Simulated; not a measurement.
# Exchange couplings of GdAg (Pm-3m)

```
CELL_PARAMETERS angstrom
3.65300 0.00000 0.00000
0.00000 3.65300 0.00000
0.00000 0.00000 7.30600
ATOMIC_POSITIONS crystal
Gd 0.50000 0.50000 0.25000
Gd 0.50000 0.50000 0.75000
Ag 0.00000 0.00000 0.00000
Ag 0.00000 0.00000 0.50000
```

The source of the geometry is a structure as deposited in COD, repeated to hold the magnetic orders; atoms and cell stay fixed.

Functional, mesh and filling: PBE, 8×8×4 k mesh, Fermi–Dirac smearing of 0.025 eV. PAW means the program on its default frozen-core files. Site moments are integrated in spheres about the atoms. Start moments (μB): Gd1 7, Gd2 -7.

Site moments (μB): Gd1 7.00, Gd2 -7.00, Ag3 0.00, Ag4 0.00. Cell moment 0.00 μB.

Couplings come from the force theorem (directions of the magnetic atoms constrained, all else relaxed) on a 8×8×4 mesh, with E = −Σ J e_i·e_j over ordered pairs of unit vectors, so positive J favours parallel moments.

```
                    pair  count  J PAW (meV)
 Gd1–Gd at 3.65 Å, set 1      4        -0.68
 Gd1–Gd at 3.65 Å, set 2      2        -1.68
 Gd1–Gd at 5.17 Å, set 1      4        -0.08
 Gd1–Gd at 5.17 Å, set 2      8        -0.40
        Gd1–Gd at 6.33 Å      8        +1.37
 Gd1–Gd at 7.31 Å, set 1      4        +0.86
 Gd1–Gd at 7.31 Å, set 2      2        +0.76
 Gd1–Gd at 8.17 Å, set 1      8        -0.10
 Gd1–Gd at 8.17 Å, set 2      8        -0.08
 Gd1–Gd at 8.17 Å, set 3      8        -0.03
 Gd1–Gd at 8.95 Å, set 1      8        -0.21
 Gd1–Gd at 8.95 Å, set 2     16        -0.28
Gd1–Gd at 10.33 Å, set 1      4        +0.12
Gd1–Gd at 10.33 Å, set 2      8         0.00
Gd1–Gd at 10.96 Å, set 1      4        -0.44
Gd1–Gd at 10.96 Å, set 2     16        +0.11
Gd1–Gd at 10.96 Å, set 3      8        +0.12
Gd1–Gd at 10.96 Å, set 4      2        -0.24
```

Pairs at one distance with different couplings are listed as sets.

The program reports that this state isn't the lowest of its own couplings. The gain of the softest rotation is smaller than what its band sum leaves out of a whole turn, though, so more bands could change its sign.

The couplings come from one mesh, and their convergence in k wasn't tested.

Without U a semilocal functional puts the f levels too near the Fermi level, which can change moments and the order of magnetic states; site and cell moments are spin moments. The runs typed with the search for lower states off end where their start leads. Spin–orbit coupling is left out although heavy atoms are present. With open f shells a run can end in a state that isn't the lowest. These are results for the start and cell typed. The real compound can order otherwise, in a larger cell, or not at all, since semilocal functionals without spin fluctuations often overstate magnetism; near a collapse of the moment, mesh and smearing move it by tens of per cent.

Cost: the run behind this (4 atoms in its input) took 5.5 min of wall time on 2 threads of Arm Neoverse V2, with a peak memory of 1.6 GiB. Launch command: `dft run input.yaml --threads 2 --pin off --max-ram 6144MiB --backend cpu --events-out ev --progress --plain --runs-dir out`. The host was shared, so the time is rough. The program was a development build.
